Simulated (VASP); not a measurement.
The system is LiTaO3.

```xyz
10
Lattice="2.5770 1.4878 4.5943 -2.5770 1.4878 4.5943 0.0000 -2.9757 4.5943" Properties=species:S:1:pos:R:3 pbc="T T T"
Li    0.0000    0.0000    3.8703
Li    0.0000    0.0000   10.7618
Ta    0.0000    0.0000    0.0124
Ta    0.0000    0.0000    6.9039
O    -0.6299   -1.4430    5.5564
O     1.5647    0.1760    5.5564
O    -0.9348    1.2670    5.5564
O    -1.6422   -0.2208    7.8536
O     0.6299    1.5326    7.8536
O     1.0123   -1.3118    7.8536
```

| Property | Result |
| --- | --- |
| Program | VASP 6.6.1 |
| Task | relaxation of cell and atoms |
| Functional | LDA |
| Potentials or basis | VASP PAW LDA potentials, release 64 (Li_sv, Ta_pv, O) |
| Cutoff | 600 eV |
| k mesh | 6 × 6 × 6 |
| Occupations | gaussian, width 0.03 eV |
| Spin | no spin polarisation |

At the start: pressure -5.0 GPa; volume 10.57 Å³/atom.

**Question.** Where does the relaxation end?

**Answer.** Over 21 steps the energy falls by 7.2 meV/atom and the volume is 10.16 Å³/atom (-3.8 %); space group R3c (No. 161, to 0.05 Å).

The path:
```
step  energy change (eV)  largest force (eV/Å)  pressure (GPa)  volume (Å³)
   1              0.0000                0.2633           -4.97       105.69
   2              0.0057                0.5304            6.57       100.75
   3             -0.0412                0.3057            0.32       103.26
   4             -0.0573                0.1505            0.09       102.73
   5             -0.0576                0.1626            0.08       102.64
   6             -0.0638                0.1020           -0.42       102.59
   7             -0.0677                0.0493           -1.18       102.51
   8             -0.0705                0.0430            0.02       101.89
   9             -0.0705                0.0478            0.12       101.85
  10             -0.0705                0.0462            0.11       101.86
  11             -0.0709                0.0351            0.09       101.81
  12             -0.0715                0.0322            0.06       101.66
  13             -0.0717                0.0299           -0.03       101.69
  14             -0.0720                0.0245           -0.28       101.77
  15             -0.0721                0.0228           -0.20       101.74
  16             -0.0722                0.0336            0.03       101.65
  17             -0.0722                0.0365            0.08       101.63
  18             -0.0723                0.0307            0.07       101.63
  19             -0.0724                0.0140            0.05       101.62
  20             -0.0724                0.0115            0.04       101.62
  21             -0.0724                0.0091            0.01       101.64
```

Final structure:
```
Li Ta O
1.0
     2.53781    1.46521    4.55579
    -2.53781    1.46521    4.55579
     0.00000   -2.93042    4.55579
Li Ta O
2 2 6
Cartesian
  0.0000 0.0000 3.8735
  0.0000 0.0000 10.7071
  0.0000 0.0000 13.6554
  0.0000 0.0000 6.8217
  -0.6586 -1.4124 5.5060
  1.5525 0.1359 5.5060
  -0.8939 1.2765 5.5060
  -1.6439 -0.1887 7.7839
  0.6586 1.5180 7.7839
  0.9853 -1.3293 7.7839
```

Caveat: the cutoff is under 1.25 times the usual one of these potentials, so pressure, stress and relaxed cells hold a basis-set (Pulay) error.

The LDA cell relaxation behind this (10 atoms in its input) took 4.2 min on 4 MPI ranks of Intel Xeon 6975P-C (Granite Rapids). The command was `mpirun -np 4 vasp_std > vasp.out`. The host was shared, so the time is rough.
